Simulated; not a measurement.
Crystal: GdNi2B2C.

```
Gd Ni C B
1.0
    -1.79266    1.79266    5.14623
     1.79266   -1.79266    5.14623
     1.79266    1.79266   -5.14623
Gd Ni C B
1 2 1 2
Direct
  0.00000 0.00000 0.00000
  0.25000 0.75000 0.50000
  0.75000 0.25000 0.50000
  0.50000 0.50000 0.00000
  0.64528 0.64528 0.00000
  0.35472 0.35472 0.00000
```

The cell comes from a database or a generator and needn't be the stable form of this composition.

```yaml
Program: an electronic-structure code
Task: single point
Functional: PBE
Potentials_or_basis: built-in PAW
Cutoff: "420 eV (not typed: the program's choice for these potentials)"
k_mesh: 10 × 10 × 10
Occupations: fermi-dirac, width 0.05 eV
Spin: collinear spin, ferromagnetic start
Starting_moments: "[7.0, 1.0, 1.0, 0.0, 0.0, 0.0] μB"
```

On this cell: pressure 0.2 GPa; largest force 0.008 eV/Å; net moment 7.03 μB per cell; site moments Gd +6.83; Ni +0.05; C -0.02; B -0.00 μB; band gap on the k mesh none (metal or under the smearing width).

The same run follows on a disturbed copy (atoms moved at random, drawn with an rms of 0.05 Å):

```
CELL_PARAMETERS angstrom
-1.79266 1.79266 5.14623
1.79266 -1.79266 5.14623
1.79266 1.79266 -5.14623
ATOMIC_POSITIONS crystal
Gd 0.01747 0.98271 0.99530
Ni 0.24899 0.75485 0.50027
Ni 0.76132 0.25717 0.51695
C 0.49595 0.49946 0.99407
B 0.65891 0.65381 0.01763
B 0.35708 0.37739 0.01529
```

What does the disturbed cell give?

The energy (extrapolated to zero smearing) moves by +16.0 meV/atom; pressure 1.3 GPa; largest force 1.467 eV/Å; net moment 7.03 μB per cell; site moments Gd +6.81; Ni +0.05; C -0.02; B -0.00 μB; band gap on the k mesh none (metal or under the smearing width).

Forces in eV/Å, atoms in the order of the input:
```
Gd   0.623 -0.480 -0.002
Ni   0.203  0.515  0.065
Ni  -0.091 -0.429  0.117
C   -0.298  0.451  1.364
B   -0.068 -0.304 -0.387
B   -0.370  0.247 -1.158
```

Stress tensor (GPa, compression positive):
```
 0.63 -0.43 -0.67
-0.43  0.57  0.98
-0.67  0.98  2.67
```

Caveats: spin-orbit coupling is left out, which moves the levels of the heavy elements; without U or exact exchange the f levels are misplaced, which can close gaps and shift moments and volumes.

Cost: of two timed runs behind this (PBE single point; inputs of 6 atoms), the shorter needed 30 s of wall time and the longer 5.1 min, on 2 threads of Intel Xeon at 2.6 GHz (Ice Lake). Launch command: `dft run input.yaml --threads 2 --pin off --max-ram 5120MiB --backend cpu --events-out ev --progress --plain --runs-dir out`. The hosts were shared with other jobs. The program was a development build.
